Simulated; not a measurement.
Input and command of a calculation (plane waves; scalar-relativistic PAW potentials unless the input names others):

```yaml
crystal:
  lattice:
    - [2.8529690622, 0.0, 0.0]
    - [0.0, 2.8529690622, 0.0]
    - [0.0, 0.0, 3.3664735673]
  atoms:
    - { symbol: Zn, position: [0.5, 0.5, 0.5] }
    - { symbol: Pd, position: [0.0, 0.0, 0.0] }
basis:
  ecutwfc: "50 eV"
kpoints:
  mp_grid: { grid: [14, 14, 12] }
hamiltonian:
  xc: pbesol
scf:
  occupations: { method: gaussian, width: 0.1 }
  max_iter: 60
output:
  forces: true
  eigenvalues: true
  stress: true
```

```bash
dft run input.yaml --threads 1 --pin off --max-ram 1331MiB --backend cpu --events-out ev --progress --plain --runs-dir out
```

Abridged log:
```
Basis set: ecut = 50 eV, 19 PW (Γ), exchange–correlation on 16×16×16 points (8 copies of the dense FFT grid, shifted against one another)
Bands: 17, of which v1, the nominal top of the filled ones, is band 15 counted from 1 (14 counted from 0)
Symmetry: 16 space group operations
k-points: 252 of 2352
SCF iter   1: F=—  HF=-9646.320663 eV  |F-HF|=—  |Δ(HF+E_count)|=         —  Δρ=2.26e0  dr2=1.05e3  ethr=1.77e-3  ⟨swp⟩=1.0  Hψ=5571  notcnv=0
SCF iter   2: F=—  HF=-8854.462460 eV  |F-HF|=—  |Δ(HF+E_count)|=    7.92e2  Δρ=2.21e-1  dr2=1.45e1  ethr=1.77e-3  ⟨swp⟩=1.1  Hψ=5904  notcnv=0
SCF iter   3: F=—  HF=-8843.770109 eV  |F-HF|=—  |Δ(HF+E_count)|=    1.07e1  Δρ=7.43e-2  dr2=2.06e0  ethr=1.77e-3  ⟨swp⟩=1.1  Hψ=5692  notcnv=0
SCF iter   4: F=—  HF=-8843.080395 eV  |F-HF|=—  |Δ(HF+E_count)|=   6.90e-1  Δρ=3.91e-2  dr2=8.82e-1  ethr=1.77e-3  ⟨swp⟩=1.1  Hψ=5639  notcnv=0
SCF iter   5: F=—  HF=-8842.802565 eV  |F-HF|=—  |Δ(HF+E_count)|=   2.78e-1  Δρ=1.14e-2  dr2=5.87e-2  ethr=1.77e-3  ⟨swp⟩=1.1  Hψ=5607  notcnv=0
SCF iter   6: F=—  HF=-8842.777473 eV  |F-HF|=—  |Δ(HF+E_count)|=   2.51e-2  Δρ=3.85e-3  dr2=6.74e-3  ethr=1.96e-4  ⟨swp⟩=1.4  Hψ=4625  notcnv=0
SCF iter   7: F=—  HF=-8842.774260 eV  |F-HF|=—  |Δ(HF+E_count)|=   3.21e-3  Δρ=6.51e-4  dr2=1.96e-4  ethr=2.25e-5  ⟨swp⟩=1.8  Hψ=5416  notcnv=0
SCF iter   8: F=—  HF=-8842.774178 eV  |F-HF|=—  |Δ(HF+E_count)|=   8.20e-5  Δρ=4.06e-5  dr2=6.87e-7  ethr=6.53e-7  ⟨swp⟩=2.0  Hψ=6191  notcnv=0
SCF iter   9: F=—  HF=-8842.970797 eV  |F-HF|=—  |Δ(HF+E_count)|=   1.97e-1  Δρ=3.53e-4  dr2=4.91e-5  ethr=3.33e-10  ⟨swp⟩=5.4  Hψ=18781  notcnv=0
SCF iter  10: F=—  HF=-8842.970797 eV  |F-HF|=—  |Δ(HF+E_count)|=   2.87e-7  Δρ=3.49e-4  dr2=4.83e-5  ethr=2.29e-9  ⟨swp⟩=1.0  Hψ=4369  notcnv=0
SCF iter  11: F=—  HF=-8842.970790 eV  |F-HF|=—  |Δ(HF+E_count)|=   7.41e-6  Δρ=2.67e-4  dr2=2.83e-5  ethr=2.29e-9  ⟨swp⟩=2.1  Hψ=6643  notcnv=0
SCF iter  12: F=—  HF=-8842.970781 eV  |F-HF|=—  |Δ(HF+E_count)|=   8.50e-6  Δρ=1.15e-4  dr2=5.24e-6  ethr=2.29e-9  ⟨swp⟩=2.5  Hψ=7582  notcnv=0
SCF iter  13: F=-8842.970779 eV  HF=-8842.970779 eV  |F-HF|=1.05e-8  |Δ(HF+E_count)|=   1.93e-6  Δρ=5.89e-6  dr2=1.37e-8  ethr=3.33e-10  ⟨swp⟩=3.1  Hψ=16997  notcnv=0
Error: refused after 13 iterations: one_centre_occupation = 4.50e0 (threshold 2.00e0); read on the Zn atom at site 0 (counted from 0), in its partial waves of l = 0. The loop had accepted its state. The figure is how many electrons the atom's PAW partial-wave expansion lays in one spin orbital inside its sphere. Of a state that the partial waves describe, at an atom whose sphere does not reach far into another's, it is at most what a level can hold: about one, and more with the corrected tetrahedra; the threshold leaves room over one. Most likely the run has filled a ghost state, a level that  ...
```

Task: What should be changed?

Result: The fault is a cutoff far too low (basis.ecutwfc: 420 → "50 eV", the first being the value of the sound run). Setting it back cures it. The log, from which this was withheld above, says: «Warning: basis.ecutwfc = 50 eV is below the records' recommended 420 eV, and the density's cutoff is lower with it unless basis.ecutrho_ratio is high enough to keep the records' density cutoff: compare with a run at a higher cutoff» «the highest band holds 2.000e0 of 2 at k-index 251, k = (-0.5000, -0.5000, -0.5000), over the threshold 1e-3 (by scf.eigensolver.empty_state_threshold) — increase scf.n_extra_bands (the smallest k-point's basis holds no whole level more: raise basis.ecutwfc first)» The SCF loop closed, but the program refused the state that it reached. A reference run on usual settings, whose relaxation ended at this geometry, converged, and the end of its own relaxation has pressure 0.00 GPa, largest force 0.000 eV/Å, no gap on the mesh.

Of two timed runs behind this (inputs of 2 atoms; 1 unconverged or failed), the shorter lasted 2.3 s of wall time and the longer 53 s, on one thread (processor not recorded). The program was a development build.
